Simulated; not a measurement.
LaP:

```xyz
2
Lattice="0.0000 3.0125 3.0125 3.0125 0.0000 3.0125 3.0125 3.0125 0.0000" Properties=species:S:1:pos:R:3 pbc="T T T"
La    0.0000    0.0000    0.0000
P     3.0125    3.0125    3.0125
```

Base run:

```yaml
Program: an electronic-structure code
Functional: LDA
Potentials_or_basis: all-electron LAPW, scalar-relativistic
Cutoff: 151 eV
Density_cutoff: 605 eV
Basis_error_allowed: 0.001 eV/atom
k_mesh: 8 × 8 × 8
Occupations: fermi-dirac, width 0.05 eV
Spin: no spin polarisation
```

Its results: pressure -3.2 GPa.

Task: The run is repeated on the same cell with these changes: functional from LDA to PBEsol; potentials or basis from all-electron LAPW, scalar-relativistic to all-electron PAW datasets made for the crystal. What comes out?

Result: Pressure -1.7 GPa.

Not every run made on this cell is shown here.

Cost: of two timed runs behind this (inputs of 2 atoms), the shorter took 2.5 s of wall time and the longer 5.4 s, on 2 threads of AMD EPYC 7R43 (Zen 3). Of these: LDA band structure, 5.4 s. The hosts were shared with other jobs. The program was a development build.
